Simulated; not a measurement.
## Calculated ¹¹⁵In nuclear quadrupole resonance for In₂O₃

Cell: a COD entry whose atoms were relaxed with PBE, the cell held.

Space group R-3c:H (No. 167); a = 5.4870, c = 14.5100 Å, γ = 120.00°.

| site | Wyckoff | site symmetry | x | y | z |
| --- | --- | --- | --- | --- | --- |
| In | 12c | 3. | 0.0000 | 0.0000 | 0.8579 |
| O | 18e | .2 | 0.9626 | 0.3333 | 0.0833 |

One atom of each set is listed; the run and its k-mesh use a cell of 10 atoms with edges of 5.78, 5.78, 5.78 Å.

Method: Kohn–Sham DFT, PBE, plane waves and PAW (field gradients read without the response of the frozen cores, which leaves them typically 4 to 6 % off), scalar-relativistic, 420 eV cutoff, Γ-centred 4×4×4 k-points, Fermi–Dirac smearing 0.02 eV.

¹¹⁵In: I = 9/2, Q = 772.0 mb (year-2017 value). Static lattice, zero field.

**Question.** The simulated lines lie at 3.42, 6.84, 10.3, 13.7 MHz. What are |C_Q|, η and |V_zz| at In?

**Answer.** For I = 9/2 and η = 0 the lines are |C_Q|/24 times 1, 2, 3 and 4; η shifts the lowest up most. Here |C_Q| = 82.0 MHz, η = 0.00 and |V_zz| = 4.39 × 10²¹ V/m². The calculation gives V_zz positive; the lines don't show the sign. The site has 6 O at 2.12–2.26 Å.

An axis of threefold or higher order runs through In, so V_zz lies along it and η is zero.

At this cell the PBE pressure is 8 GPa, so with PBE the cell would grow if it were relaxed. Without spin–orbit coupling (the program notes it for In) the gradients can shift by some per cent, and by up to a factor of two, as the program warns.

The run behind this (10 atoms in its input) needed 4.5 s of wall time on one thread of AMD EPYC 9R45 (Zen 5), with a peak memory of 0.48 GiB. Command: `dft run input.yaml --threads 1 --pin off --max-ram 3072MiB --backend cpu --events-out ev --progress --plain --runs-dir out`. The host was shared, and the program was a development build.
